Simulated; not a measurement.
## GaAs (F-43m), symmetry broken, then relaxed

Level of theory: DFT PBE, scalar-relativistic, plane waves, PAW. The runs took a 420 eV cutoff, a Γ-centred 10×10×10 mesh and Gaussian smearing (0.03 eV). No spin polarisation. Energies are free energies at this smearing, counted from the undisturbed cell; pressure is positive in compression.

The starting cell (relaxed at this level):

```xyz
2
Lattice="0.0000 2.8727 2.8727 2.8727 0.0000 2.8727 2.8727 2.8727 0.0000" Properties=species:S:1:pos:R:3 pbc="T T T"
Ga    0.0000    0.0000    0.0000
As    4.3090    4.3090    4.3090
```

The atoms are displaced (Å, in the unstrained cell):

| atom | ux | uy | uz |
| --- | --- | --- | --- |
| Ga1 | -0.133 | 0.079 | -0.072 |
| As2 | 0.133 | -0.079 | 0.072 |

Cell and atoms are then relaxed.

Problem. Does the relaxation return to the undisturbed structure?

Solution. Yes (up to a choice of domain or origin): same space group and volume, and an energy 0.0 meV/atom from it. The disturbance itself cost 179.5 meV/atom. The final space group reads F-43m (tolerance 0.05 Å) and the volume changes by -0.05 %.

Final structure:

```xyz
2
Lattice="0.0001 2.8720 2.8720 2.8720 0.0000 2.8721 2.8724 2.8724 -0.0003" Properties=species:S:1:pos:R:3 pbc="T T T"
Ga    2.8722    2.8721    5.7440
As    4.3083    4.3083    4.3079
```

The relaxation, step by step (energy from the first step; small jumps at an unchanged geometry come where the plane waves are selected anew for the new cell):

| step | ΔE (meV/atom) | largest force component (eV/Å) | pressure (GPa) |
| --- | --- | --- | --- |
| 1 | 0.0 | 1.703 | 2.14 |
| 2 | -169.9 | 0.197 | 2.14 |
| 3 | -177.4 | 0.088 | -0.98 |
| 4 | -179.5 | 0.000 | 0.03 |
| 5 | -179.5 | 0.001 | 0.02 |

Frames along the relaxation (Å, eV/Å):

```xyz
2
Lattice="0.000 2.873 2.873 2.873 0.000 2.873 2.873 2.873 0.000" Properties=species:S:1:pos:R:3:forces:R:3 pbc="T T T" step=1
Ga   -0.133    0.079   -0.072    1.703   -0.559    0.359
As    4.442    4.230    4.381   -1.703    0.559   -0.359
2
Lattice="0.008 2.822 2.824 2.805 -0.005 2.837 2.847 2.878 -0.048" Properties=species:S:1:pos:R:3:forces:R:3 pbc="T T T" step=2
Ga   -0.003    0.002   -0.002    0.197    0.027   -0.079
As    4.248    4.269    4.213   -0.197   -0.027    0.079
2
Lattice="-0.002 2.899 2.899 2.893 0.000 2.896 2.879 2.882 0.014" Properties=species:S:1:pos:R:3:forces:R:3 pbc="T T T" step=3
Ga   -0.002    0.003   -0.003   -0.010   -0.075    0.088
As    4.329    4.333    4.360    0.010    0.076   -0.088
2
Lattice="0.000 2.872 2.872 2.872 0.000 2.872 2.872 2.872 0.000" Properties=species:S:1:pos:R:3:forces:R:3 pbc="T T T" step=4
Ga    0.000    0.000    0.000    0.000    0.000    0.000
As    4.308    4.308    4.308    0.000    0.000    0.000
2
Lattice="0.000 2.872 2.872 2.872 0.000 2.872 2.872 2.872 0.000" Properties=species:S:1:pos:R:3:forces:R:3 pbc="T T T" step=5
Ga    0.000    0.000    0.000    0.000    0.000    0.001
As    4.308    4.308    4.308    0.000    0.000   -0.001
```

Wall-clock times with 2 atoms in the input, where recorded: PBE single point (2 runs), 2.2 to 16 s each; PBE cell relaxation, 1.8 min. They ran on one thread of Intel Xeon 6975P-C (Granite Rapids). Launch command: `dft run input.yaml --threads 1 --pin off --max-ram 2560MiB --backend cpu --events-out ev --progress --plain --runs-dir out`. Each time covers all that its run computed. The hosts were shared, and the program was a development build.
